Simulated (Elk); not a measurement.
# Ag (Im-3m) in Elk: a series of runs

The runs below take Ag through band structure, with PBEsol, LDA.

Everything below comes from runs of Elk 11.2.3 (patched build). Logs are shortened: lines on timing, memory, paths and dates and some standing lists are left out, and cuts for length are marked.

## 1. The structure

It takes space group Im-3m (No. 229, cubic). The conventional cell has a = 3.311 Å, b = 3.311 Å, c = 3.311 Å, α = 90.00°, β = 90.00°, γ = 90.00°. Ag (site symmetry m-3m) has 8 Ag at 2.87 Å as nearest neighbours.

This isn't the form of Ag at room conditions, which is fcc.

## 2. Band structure, PBEsol

File elk.in:

```
tasks
  0
  21

xctype
  22

rgkmax
  8.0

gmaxvr
  14.0

lmaxapw
  9

lmaxo
  8

nrmtscf
  1.5

nempty
  8

epspot
  1e-06

epsengy
  1e-05

maxscl
  120

stype
  3

swidth
  0.001837466

tforce
  .true.

plot1d
  6 80
  0.0 0.0 0.0
  0.5 -0.5 0.5
  0.0 0.0 0.5
  0.0 0.0 0.0
  0.25 0.25 0.25
  0.5 -0.5 0.5

sppath
  './'

avec
  -3.12873261714 3.12873261714 3.12873261714
  3.12873261714 -3.12873261714 3.12873261714
  3.12873261714 3.12873261714 -3.12873261714

atoms
  1
  'Ag.in'
  1
  0.0000000000 0.0000000000 0.0000000000   0.000 0.000 0.000

ngridk
  11 11 11
```

File Ag.in:

```
 'Ag'                                       : spsymb
 'silver'                                   : spname
  -47.0000                                  : spzn
   196631.6998                              : spmass
  0.291730E-06    2.5400    45.2731    600    : rminsp, rmt, rmaxsp, nrmt
  15                                        : nstsp
   1   0   1   2.00000  T                   : nsp, lsp, ksp, occsp, spcore
   2   0   1   2.00000  T
   2   1   1   2.00000  T
   2   1   2   4.00000  T
   3   0   1   2.00000  T
   3   1   1   2.00000  T
   3   1   2   4.00000  T
   3   2   2   4.00000  T
   3   2   3   6.00000  T
   4   0   1   2.00000  F
   4   1   1   2.00000  F
   4   1   2   4.00000  F
   4   2   2   4.00000  F
   4   2   3   6.00000  F
   5   0   1   1.00000  F
   1                                        : apword
    0.1500   0  F                           : apwe0, apwdm, apwve
   0                                        : nlx
   6                                        : nlorb
   0   2                                    : lorbl, lorbord
    0.1500   0  F                           : lorbe0, lorbdm, lorbve
    0.1500   1  F
   1   2                                    : lorbl, lorbord
    0.1500   0  F                           : lorbe0, lorbdm, lorbve
    0.1500   1  F
   2   2                                    : lorbl, lorbord
    0.1500   0  F                           : lorbe0, lorbdm, lorbve
    0.1500   1  F
   0   2                                    : lorbl, lorbord
    0.1500   0  F                           : lorbe0, lorbdm, lorbve
   -3.4920   0  T
   1   2                                    : lorbl, lorbord
    0.1500   0  F                           : lorbe0, lorbdm, lorbve
   -2.0961   0  T
   2   2                                    : lorbl, lorbord
    0.1500   0  F                           : lorbe0, lorbdm, lorbve
   -0.2735   0  T
```

Potentials or basis: APW+lo.

Run with:

```console
$ OMP_NUM_THREADS=2 elk
```

INFO.OUT:

```text
┌─────────────────────────┐
│ Elk code version 11.2.3 │
└─────────────────────────┘

All units are atomic (Hartree, Bohr, etc.)

┌─────────────────────────────────────────────────┐
│ Ground-state run starting from atomic densities │
└─────────────────────────────────────────────────┘

Lattice vectors :
  -3.128732617       3.128732617       3.128732617
   3.128732617      -3.128732617       3.128732617
   3.128732617       3.128732617      -3.128732617

Reciprocal lattice vectors :
  0.1453095727E-17   1.004110302       1.004110302
   1.004110302      0.1453095727E-17   1.004110302
   1.004110302       1.004110302      0.1453095727E-17

Unit cell volume      :    122.5082512
Brillouin zone volume :    2.024763319

Muffin-tin inner radius fraction :   0.1000000000E-01

Nuclei treated as point charges

Species : 1 (Ag)
 parameters loaded from : Ag.in
 name : silver
 nuclear charge    :   -47.00000000
 electronic charge :    47.00000000
 atomic mass :    196631.6998
 muffin-tin radius :    2.540000000
 number of radial points in muffin-tin :    897
 inner part over the whole radius :   0.9968751790E-02
 number on inner part of muffin-tin    :    645
 approximate nuclear radius :   0.8648227117E-04
 number of mesh points to nuclear radius :    334
 atomic positions (lattice), magnetic fields (Cartesian) :
  1 :   0.00000000  0.00000000  0.00000000    0.00000000  0.00000000  0.00000000

Total number of atoms per unit cell :    1
Total muffin-tin volume :    68.64197317
 ratio of muffin-tin to unit cell volume :   0.5603048976

Spin treatment :
 spin-unpolarised

Number of Bravais lattice symmetries :   48
Number of crystal symmetries         :   48
Crystal has inversion symmetry
Real symmetric eigensolver will be used

k-point grid :     11    11    11
k-point offset :    0.000000000       0.000000000       0.000000000
k-point set is reduced with full crystal symmetry group
Total number of k-points :       56

Muffin-tin radius times maximum |G+k| :    8.000000000
 using average radius
Maximum |G+k| for APW functions       :    3.149606299
Maximum (1/2)|G+k|²                   :    4.960009920
Maximum |G| for potential and density :    14.00000000
Constant for pseudocharge density :    9
 order of it for each species :   16
 order of it for pair densities of each species (exact exchange by exxq0 0: 18) :   13
Radial integration step length :    1

G-vector grid sizes :     25    25    25
Number of G-vectors :     5721

Maximum angular momentum used for
 APW functions            :    9
 outer part of muffin-tin :    8
 inner part of muffin-tin :    2

Total nuclear charge    :   -47.00000000
Total core charge       :    28.00000000
Total valence charge    :    19.00000000
Total excess charge     :    0.000000000
Total electronic charge :    47.00000000

Effective Wigner radius, rₛ :   0.8537413001

Number of empty states         :      8
Total number of valence states :     18
Total number of core states    :     28

Third-order local-orbitals added for an l without core states : T
Total number of local-orbitals :     18

Exchange-correlation functional :     22     0     0
 PBEsol, Phys. Rev. Lett. 100, 136406 (2008)
 gradient requirement :    1
 generalised gradient approximation (GGA)

Smearing type :    3
[... 16 lines left out ...]

Energies :
 Fermi                       :     0.10194308091248
 sum of occupied eigenvalues :     -3186.3400001928
 electron kinetic            :      5555.8650156678
 core electron kinetic       :      5363.2191802337
 Coulomb                     :     -10724.179830261
 Coulomb potential           :     -8553.0055853809
 nuclear-nuclear             :     -642.35807863681
 electron-nuclear            :     -11629.531748284
 Madelung                    :     -6447.6770375702
 xc potential                :     -189.19943047971
 exchange                    :     -143.78571308080
 correlation                 :     -2.8439520715406
 electron entropic           :    -0.17817897495066E-03
 total energy                :     -5314.9446579242

Density of states at Fermi energy :    18.76359491
 (states/Hartree/unit cell)

Estimated indirect band gap :   0.1611048508E-02
 from k-point 32 to k-point 33
Estimated direct band gap   :   0.8782295014E-01
 at k-point 33

Charges :
 core                        :    28.00000000
 valence                     :    19.00000000
 interstitial                :    1.344825379
 muffin-tins (core leakage)
  species : 1 (Ag)
   atom 1                    :    45.65517462     ( -0.1145804720E-05)
 total in muffin-tins        :    45.65517462
 total calculated charge     :    47.00009697
 total charge                :    47.00000000
 error                       :   0.9696562886E-04

┌─────────────────┐
│ Loop number : 2 │
└─────────────────┘

Energies :
 Fermi                       :     0.10274276782915
 sum of occupied eigenvalues :     -3186.3695349623
 electron kinetic            :      5555.9393625642
 core electron kinetic       :      5363.2209962629
 Coulomb                     :     -10724.305085407
 Coulomb potential           :     -8552.9183953039
 nuclear-nuclear             :     -642.35807863681
 electron-nuclear            :     -11629.872058310
 Madelung                    :     -6447.8458877553
 xc potential                :     -189.39050222250
 exchange                    :     -143.79425821899
 correlation                 :     -2.8440179593879
 electron entropic           :    -0.17917424931955E-03
 total energy                :     -5315.0041781958

Density of states at Fermi energy :    18.91085552
 (states/Hartree/unit cell)

Estimated indirect band gap :   0.1535537618E-02
 from k-point 32 to k-point 33
Estimated direct band gap   :   0.8828375886E-01
 at k-point 33

Charges :
 core                        :    28.00000000
 valence                     :    19.00000000
 interstitial                :    1.341167015
 muffin-tins (core leakage)
  species : 1 (Ag)
   atom 1                    :    45.65883298     ( -0.1145808561E-05)
 total in muffin-tins        :    45.65883298
 total calculated charge     :    47.00009692
 total charge                :    47.00000000
 error                       :   0.9691692616E-04

RMS change in Kohn-Sham potential (target) :   0.1219290903     (  0.1000000000E-05)
Absolute change in total energy (target)   :   0.5952027159E-01 (  0.1000000000E-04)

[... 12 loops left out; their totals and residuals stand in TOTENERGY.OUT and RMSDVS.OUT ...]

┌──────────────────┐
│ Loop number : 15 │
└──────────────────┘

Energies :
 Fermi                       :     0.22380658208455
 sum of occupied eigenvalues :     -3182.6199470131
 electron kinetic            :      5560.1005275838
 core electron kinetic       :      5363.3274272211
 Coulomb                     :     -10727.971130879
 Coulomb potential           :     -8549.6057369308
 nuclear-nuclear             :     -642.35807863681
 electron-nuclear            :     -11640.621354708
 Madelung                    :     -6453.1682624132
 xc potential                :     -193.11473766607
 exchange                    :     -144.07457844214
 correlation                 :     -2.8462801380799
 electron entropic           :    -0.12947091214657E-03
 total energy                :     -5314.7915913459

Density of states at Fermi energy :    12.83995991
 (states/Hartree/unit cell)

Estimated indirect band gap :   0.7452606591E-02
 from k-point 32 to k-point 31
Estimated direct band gap   :   0.9940328413E-01
 at k-point 31

Charges :
 core                        :    28.00000000
 valence                     :    19.00000000
 interstitial                :    1.211758700
 muffin-tins (core leakage)
  species : 1 (Ag)
   atom 1                    :    45.78824130     ( -0.1145898331E-05)
 total in muffin-tins        :    45.78824130
 total calculated charge     :    47.00009239
 total charge                :    47.00000000
 error                       :   0.9238720359E-04

RMS change in Kohn-Sham potential (target) :   0.1520775152E-07 (  0.1000000000E-05)
Absolute change in total energy (target)   :   0.9962862350E-05 (  0.1000000000E-04)

Convergence targets achieved

┌──────────────────┐
│ Loop number : 16 │
└──────────────────┘

Energies :
 Fermi                       :     0.22380658796304
 sum of occupied eigenvalues :     -3182.6199470939
 electron kinetic            :      5560.1005275530
 core electron kinetic       :      5363.3274271261
 Coulomb                     :     -10727.971130882
 Coulomb potential           :     -8549.6057370127
 nuclear-nuclear             :     -642.35807863681
 electron-nuclear            :     -11640.621354743
 Madelung                    :     -6453.1682623752
 xc potential                :     -193.11473763424
 exchange                    :     -144.07457844382
 correlation                 :     -2.8462801374462
 electron entropic           :    -0.12947090142045E-03
 total energy                :     -5314.7915913807

Density of states at Fermi energy :    12.83995887
 (states/Hartree/unit cell)

Estimated indirect band gap :   0.7452608390E-02
 from k-point 32 to k-point 31
Estimated direct band gap   :   0.9940329170E-01
 at k-point 31

Charges :
 core                        :    28.00000000
 valence                     :    19.00000000
 interstitial                :    1.211758674
 muffin-tins (core leakage)
  species : 1 (Ag)
   atom 1                    :    45.78824133     ( -0.1145900402E-05)
 total in muffin-tins        :    45.78824133
 total calculated charge     :    47.00009239
 total charge                :    47.00000000
 error                       :   0.9238720497E-04

┌──────────────────────────────┐
│ Self-consistent loop stopped │
└──────────────────────────────┘

Wrote STATE.OUT

Warning : forces can be off the total's slope at a low rgkmax or by a GGA

Forces :
 species :    1 (Ag)
  atom :    1
   Hellmann-Feynman          :     0.00000000   -0.00000000    0.00000000
   IBS                       :     0.00000000    0.00000000   -0.00000000
   total force               :     0.00000000    0.00000000    0.00000000
   total magnitude           :     0.00000000
```

Run time: 8.1 s. Hardware: 2 threads of Arm Neoverse V1, shared host; peak memory 0.09 GiB.

Results:

```
Free energy                          : -144622.8468 eV
Band gap along the path              : none (metal or under the smearing width)
Density of states at the Fermi level : 0.47 states/eV per cell
```

Levels at the corners of the path, in eV from the Fermi level:
```tsv
point	band 5	band 6	band 7	band 8	band 9	band 10	band 11	band 12	band 13	band 14
Γ	-7.35	-4.59	-4.59	-4.59	-3.37	-3.37	18.84	18.84	18.84	23.45
H	-5.90	-5.90	-2.68	-2.68	-2.68	6.73	6.73	6.73	11.99	12.98
N	-5.97	-5.31	-3.44	-3.27	-2.46	0.04	3.83	13.43	14.13	19.20
Γ	-7.35	-4.59	-4.59	-4.59	-3.37	-3.37	18.84	18.84	18.84	23.45
P	-4.87	-4.87	-4.87	-3.24	-3.24	5.37	6.16	6.16	6.16	30.11
H	-5.90	-5.90	-2.68	-2.68	-2.68	6.73	6.73	6.73	11.99	12.98
```

## 3. Band structure, LDA

elk.in: that of step 2 with these lines changed.

```diff
@@ -5,3 +5,3 @@
 xctype
-  22
+  3
```

Ag.in is that of step 2.

Potentials or basis: APW+lo.

Run with:

```console
$ OMP_NUM_THREADS=2 elk
```

Run time: 7.9 s. Hardware: 2 threads of Arm Neoverse V1, shared host; peak memory 0.09 GiB.

The run converged. Its results:

```
Free energy                          : -144558.7822 eV
Band gap along the path              : none (metal or under the smearing width)
Density of states at the Fermi level : 0.46 states/eV per cell
```

Levels at the corners of the path, in eV from the Fermi level:
```tsv
point	band 6	band 7	band 8	band 9	band 10	band 11	band 12	band 13
Γ	-4.59	-4.59	-4.59	-3.36	-3.36	18.91	18.91	18.91
H	-5.89	-2.67	-2.67	-2.67	6.69	6.69	6.69	11.83
N	-5.31	-3.43	-3.26	-2.45	0.07	3.78	13.46	14.02
Γ	-4.59	-4.59	-4.59	-3.36	-3.36	18.91	18.91	18.91
P	-4.87	-4.87	-3.23	-3.23	5.24	6.19	6.19	6.19
H	-5.89	-2.67	-2.67	-2.67	6.69	6.69	6.69	11.83
```
